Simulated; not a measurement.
# LuN (Fm-3m): further runs, part 2 of 2

Earlier steps stand in the parts before.

### 3 Single point, PBE0, 12.99 Å³/atom (volume scaled by 0.96)

The input, input:

```
crystal:
  lattice:
    - [0.0, 2.3507933493, 2.3507933493]
    - [2.3507933493, 0.0, 2.3507933493]
    - [2.3507933493, 2.3507933493, 0.0]
  atoms:
    - { symbol: Lu, position: [0.0, 0.0, 0.0] }
    - { symbol: "N", position: [0.5, 0.5, 0.5] }
hamiltonian:
  xc: pbe0
  pseudopotentials: { kind: paw }
kpoints:
  mp_grid: { grid: [6, 6, 6] }
scf:
  occupations: { method: fermi_dirac, width: 0.05 }
output:
  forces: true
  stress: true
  eigenvalues: true
```

Potentials or basis: built-in PAW.

Run time: 22 s. Hardware: 1 × NVIDIA H100 80GB HBM3 with 2 threads of AMD EPYC 7R13 (Zen 3), shared host; peak memory 1.9 GiB.

The run converged. Its results:

```yaml
Free_energy: -15117.5589 eV
Pressure: 7.3 GPa
Band_gap_on_the_k_mesh: 1.42 eV, indirect (least direct gap 2.15 eV)
```

Caveat: the pressure holds a Pulay correction of +0.4 GPa for the finite cutoff; spin-orbit coupling is left out, which moves the levels of the heavy elements; the PAW data sets come from PBE, with cores solved anew for the run's functional, which leaves a small shift of forces and pressure; the thresholds are loose for stress.

### 4 Single point, PBE0, 13.26 Å³/atom (volume scaled by 0.98)

input, as its differences from that of step 3:

```diff
@@ -2,5 +2,5 @@
   lattice:
-    - [0.0, 2.3507933493, 2.3507933493]
-    - [2.3507933493, 0.0, 2.3507933493]
-    - [2.3507933493, 2.3507933493, 0.0]
+    - [0.0, 2.3670062295, 2.3670062295]
+    - [2.3670062295, 0.0, 2.3670062295]
+    - [2.3670062295, 2.3670062295, 0.0]
   atoms:
```

Run time: 24 s. Hardware: 1 × NVIDIA H100 80GB HBM3 with 2 threads of AMD EPYC 7R13 (Zen 3), shared host; peak memory 1.9 GiB.

Results (log left out):

| Property | Result |
| --- | --- |
| Free energy | -15117.5762 eV |
| Pressure | 3.0 GPa |
| Band gap on the k mesh | 1.49 eV, indirect (least direct gap 2.23 eV) |

Caveat: the pressure holds a Pulay correction of +0.4 GPa for the finite cutoff; spin-orbit coupling is left out, which moves the levels of the heavy elements; the PAW data sets come from PBE, with cores solved anew for the run's functional, which leaves a small shift of forces and pressure; the thresholds are loose for stress.

### 5 Single point, PBE0, 13.53 Å³/atom

input, as its differences from that of step 4:

```diff
@@ -2,5 +2,5 @@
   lattice:
-    - [0.0, 2.3670062295, 2.3670062295]
-    - [2.3670062295, 0.0, 2.3670062295]
-    - [2.3670062295, 2.3670062295, 0.0]
+    - [0.0, 2.383, 2.383]
+    - [2.383, 0.0, 2.383]
+    - [2.383, 2.383, 0.0]
   atoms:
@@ -19 +19,5 @@
   eigenvalues: true
+  write_density: true
+  write_potential: true
+  elf: true
+  volumetric_format: npy
```

It took 24 s on 1 × NVIDIA H100 80GB HBM3 with 2 threads of AMD EPYC 7R13 (Zen 3), shared host; peak memory 1.9 GiB.

The run converged. Its results:

```
Free energy            : -15117.5799 eV
Pressure               : -0.8 GPa
Band gap on the k mesh : 1.56 eV, indirect (least direct gap 2.31 eV)
```

Caveat: the pressure holds a Pulay correction of +0.3 GPa for the finite cutoff; spin-orbit coupling is left out, which moves the levels of the heavy elements; the PAW data sets come from PBE, with cores solved anew for the run's functional, which leaves a small shift of forces and pressure; the thresholds are loose for stress.

### 6 Single point, PBE0, 13.80 Å³/atom (volume scaled by 1.02)

input, as its differences from that of step 5:

```diff
@@ -2,5 +2,5 @@
   lattice:
-    - [0.0, 2.383, 2.383]
-    - [2.383, 0.0, 2.383]
-    - [2.383, 2.383, 0.0]
+    - [0.0, 2.3987819169, 2.3987819169]
+    - [2.3987819169, 0.0, 2.3987819169]
+    - [2.3987819169, 2.3987819169, 0.0]
   atoms:
```

Potentials or basis: built-in PAW.

Wall time 27 s (1 × NVIDIA H100 80GB HBM3 with 2 threads of AMD EPYC 7R13 (Zen 3), shared host); peak memory 1.9 GiB.

It converged, with:

```
Free energy            : -15117.5711 eV
Pressure               : -4.3 GPa
Band gap on the k mesh : 1.63 eV, indirect (least direct gap 2.38 eV)
```

Caveat: the pressure holds a Pulay correction of +0.3 GPa for the finite cutoff; spin-orbit coupling is left out, which moves the levels of the heavy elements; the PAW data sets come from PBE, with cores solved anew for the run's functional, which leaves a small shift of forces and pressure; the thresholds are loose for stress.

### 7 Single point, PBE0, 14.07 Å³/atom (volume scaled by 1.04)

The input, input:

```
crystal:
  lattice:
    - [0.0, 2.4143588593, 2.4143588593]
    - [2.4143588593, 0.0, 2.4143588593]
    - [2.4143588593, 2.4143588593, 0.0]
  atoms:
    - { symbol: Lu, position: [0.0, 0.0, 0.0] }
    - { symbol: "N", position: [0.5, 0.5, 0.5] }
hamiltonian:
  xc: pbe0
  pseudopotentials: { kind: paw }
kpoints:
  mp_grid: { grid: [6, 6, 6] }
scf:
  occupations: { method: fermi_dirac, width: 0.05 }
output:
  forces: true
  stress: true
  eigenvalues: true
```

Run time: 28 s. Hardware: 1 × NVIDIA H100 80GB HBM3 with 2 threads of AMD EPYC 7R13 (Zen 3), shared host; peak memory 1.9 GiB.

Results (log left out):

```yaml
Free_energy: -15117.5515 eV
Pressure: -7.4 GPa
Band_gap_on_the_k_mesh: 1.69 eV, indirect (least direct gap 2.45 eV)
```

Caveat: the pressure holds a Pulay correction of +0.3 GPa for the finite cutoff; spin-orbit coupling is left out, which moves the levels of the heavy elements; the PAW data sets come from PBE, with cores solved anew for the run's functional, which leaves a small shift of forces and pressure; the thresholds are loose for stress.

### 8 Single point, PBE0, 14.34 Å³/atom (volume scaled by 1.06)

input, as its differences from that of step 7:

```diff
@@ -2,5 +2,5 @@
   lattice:
-    - [0.0, 2.4143588593, 2.4143588593]
-    - [2.4143588593, 0.0, 2.4143588593]
-    - [2.4143588593, 2.4143588593, 0.0]
+    - [0.0, 2.4297373558, 2.4297373558]
+    - [2.4297373558, 0.0, 2.4297373558]
+    - [2.4297373558, 2.4297373558, 0.0]
   atoms:
```

Run time: 26 s. Hardware: 1 × NVIDIA H100 80GB HBM3 with 2 threads of AMD EPYC 7R13 (Zen 3), shared host; peak memory 1.9 GiB.

Results (log left out):

```yaml
Free_energy: -15117.5217 eV
Pressure: -10.2 GPa
Band_gap_on_the_k_mesh: 1.74 eV, indirect (least direct gap 2.51 eV)
```

Caveat: spin-orbit coupling is left out, which moves the levels of the heavy elements; the PAW data sets come from PBE, with cores solved anew for the run's functional, which leaves a small shift of forces and pressure; the thresholds are loose for stress.

### 9 Equation of state, PBE0

Potentials or basis: built-in PAW.

This step only gathers the single runs of the series.

What came out:

```
Equilibrium volume                      : 13.47 Å³/atom
Bulk modulus                            : 186 GPa
Pressure derivative of the bulk modulus : 4.3
```

Energy against volume, from the lowest point:
```
volume (Å³/atom)  energy (meV/atom)
          12.720              26.84
          12.991              10.50
          13.262               1.88
          13.532               0.00
          13.803               4.44
          14.074              14.20
          14.344              29.11
```

Caveat: the k mesh is coarse (spacing up to 0.38 Å⁻¹), so the values aren't converged, least of all with exact exchange; the PAW data sets were made with another functional, which shifts forces and pressure a little. Spin-orbit coupling is left out, which matters for the levels of Lu.

### 10 Band structure, HSE06

The input, input:

```
crystal:
  lattice:
    - [0.0, 2.383, 2.383]
    - [2.383, 0.0, 2.383]
    - [2.383, 2.383, 0.0]
  atoms:
    - { symbol: Lu, position: [0.0, 0.0, 0.0] }
    - { symbol: "N", position: [0.5, 0.5, 0.5] }
hamiltonian:
  xc: hse06
  pseudopotentials: { kind: paw }
kpoints:
  mp_grid: { grid: [6, 6, 6] }
  band_path:
    path:
      - [[0.0, 0.0, 0.0], [0.5, 0.0, 0.5], [0.5, 0.25, 0.75], [0.375, 0.375, 0.75], [0.0, 0.0, 0.0], [0.5, 0.5, 0.5], [0.625, 0.25, 0.625], [0.5, 0.25, 0.75], [0.5, 0.5, 0.5], [0.375, 0.375, 0.75]]
      - [[0.625, 0.25, 0.625], [0.5, 0.0, 0.5]]
    npoints: 4
scf:
  occupations: { method: fermi_dirac, width: 0.05 }
  n_extra_bands: 6
output:
  forces: true
  stress: true
  eigenvalues: true
  fatbands: false
```

Potentials or basis: built-in PAW.

Log:

```text
Warning: output.stress: scf.convergence.dr2_threshold = 1e-7 eV (the SCF's general default) is looser than the 2e-10 eV advised for a printed stress (1e-10 eV for each atom of the cell: 2). What an SCF threshold leaves in a stress goes as its square root, and in the free energy as the threshold itself, and one threshold admits the most on a small cell: of the crystals measured, under no hybrid functional and no lock of the moments, on runs that ended without the residual-converged pass, on stresses that held no estimate of that error, the worst erred by over 100 MPa in a component at 1e-7 eV an atom and by under 5 at 1e-10. Set scf.convergence.dr2_threshold to 2e-10 eV or tighter. The threshold is an SCF's pass mark: one that does not reach it within its budget of iterations ends unconverged, or closes short of it on a stop that the run arms, and scf.convergence.dr2_threshold's page says what that costs each kind of run
Warning: output.stress: scf.exx.energy_threshold = 1e-6 eV is looser than the 2e-8 eV advised for a stress under a hybrid functional (1e-8 eV for each atom of the cell: 2). Every SCF of the exchange loop can meet its threshold on dr2 while the loop round them stops early: no threshold on dr2 bounds what that leaves in the stress. Set scf.exx.energy_threshold to 2e-8 eV or tighter. The threshold is the loop's pass mark: a loop that does not reach it within its budget of cycles ends unconverged, and scf.exx.energy_threshold's page has the law
scf.n_extra_bands = 6 over 15 filled bands (N_el = 30.0): the run solves 21 bands
[... 128 lines left out ...]
  k-point 0: bands = ["-41.1267", "-10.2631", "-10.2631", "-10.2631", "0.5273", "10.2463", "10.2463", "10.2463", "10.3435", "10.4962", "10.4962", "10.4962", "15.9529", "15.9529", "15.9529", "20.4339", "20.4339", "20.4339", "20.5791", "22.7260", "22.7260"]
  k-point 1: bands = ["-41.1136", "-10.5247", "-10.2811", "-10.2811", "1.0579", "10.2219", "10.2843", "10.2843", "10.3610", "10.4707", "10.4707", "10.4969", "14.1464", "14.9923", "14.9923", "20.5604", "21.2257", "21.2257", "22.3427", "24.2109", "24.2109"]
  k-point 2: bands = ["-41.0871", "-11.0010", "-10.3167", "-10.3167", "2.1621", "10.1994", "10.3814", "10.3814", "10.3985", "10.4316", "10.4316", "10.4982", "11.7100", "13.6245", "13.6245", "21.5578", "23.1062", "23.1062", "24.4843", "27.0608", "27.0608"]
  k-point 15: bands = ["-41.0566", "-10.9048", "-10.6717", "-10.5917", "1.8458", "10.3092", "10.3585", "10.4005", "10.4365", "10.4404", "10.4578", "10.4747", "13.3596", "13.5699", "13.9533", "19.4911", "23.4981", "25.3879", "26.4199", "26.6205", "28.5975"]
```

bands.tsv:

```text
# k_distance	band_0	band_1	band_2	band_3	band_4	band_5	band_6	band_7	band_8	band_9	band_10	band_11	band_12	band_13	band_14	band_15	band_16	band_17	band_18	band_19	band_20
# fermi_ev = 16.407213
# lock_threshold_ev = 1e-6
[... 57 lines left out ...]
8.229603	-57.463985	-27.392041	-27.029980	-26.939360	-14.797995	-6.090311	-6.072381	-6.004458	-5.969474	-5.959182	-5.957339	-5.948981	-3.086449	-2.131352	-1.533125	1.410445	9.104185	9.130818	9.166273	9.700629	11.270098
8.346128	-57.463921	-27.417768	-26.978646	-26.954990	-14.901141	-6.087403	-6.082749	-6.005276	-5.968303	-5.961017	-5.960645	-5.949145	-3.084767	-1.502672	-1.286074	0.760634	8.653864	8.784834	9.702436	9.921677	11.353623
8.462654	-57.463924	-27.426498	-26.960359	-26.960359	-14.937353	-6.086285	-6.086285	-6.005529	-5.968090	-5.961628	-5.961628	-5.949137	-3.083450	-1.195130	-1.195130	0.454298	8.484848	8.637853	9.997124	9.997124	11.392250
```

It took 72 s on 1 × NVIDIA H100 80GB HBM3 with 2 threads of AMD EPYC 7R13 (Zen 3), shared host; peak memory 1.9 GiB.

What came out:

- Free energy: -15119.7549 eV
- Pressure: -0.9 GPa
- Band gap on the k mesh: 0.91 eV, indirect (least direct gap 1.65 eV)
- Band gap along the path: 0.91 eV, indirect (least direct gap 1.65 eV)

Levels at the corners of the path, in eV from the valence-band top:
```tsv
point	band 11	band 12	band 13	band 14	band 15	band 16	band 17	band 18	band 19	band 20
Γ	-5.46	-5.46	0.00	0.00	0.00	4.48	4.48	4.48	4.63	6.77
X	-5.51	-5.49	-2.63	-0.74	-0.74	0.91	8.94	9.09	10.45	10.45
W	-5.50	-5.46	-2.86	-2.42	-2.42	5.51	5.51	9.69	10.45	10.47
K	-5.49	-5.49	-3.06	-2.61	-1.79	3.59	8.24	9.35	10.10	11.13
Γ	-5.46	-5.46	0.00	0.00	0.00	4.48	4.48	4.48	4.63	6.77
L	-5.48	-5.45	-5.44	-2.90	-2.90	7.54	7.81	8.51	8.51	13.07
U	-5.49	-5.49	-3.06	-2.61	-1.79	3.59	8.24	9.35	10.10	11.13
W	-5.50	-5.46	-2.86	-2.42	-2.42	5.51	5.51	9.69	10.45	10.47
L	-5.48	-5.45	-5.44	-2.90	-2.90	7.54	7.81	8.51	8.51	13.07
K	-5.49	-5.49	-3.06	-2.61	-1.79	3.59	8.24	9.35	10.10	11.13
U	-5.49	-5.49	-3.06	-2.61	-1.79	3.59	8.24	9.35	10.10	11.13
X	-5.51	-5.49	-2.63	-0.74	-0.74	0.91	8.94	9.09	10.45	10.45
```

Caveat: the pressure holds a Pulay correction of +0.3 GPa for the finite cutoff; spin-orbit coupling is left out, which moves the levels of the heavy elements; the PAW data sets come from PBE, with cores solved anew for the run's functional, which leaves a small shift of forces and pressure; the thresholds are loose for stress.
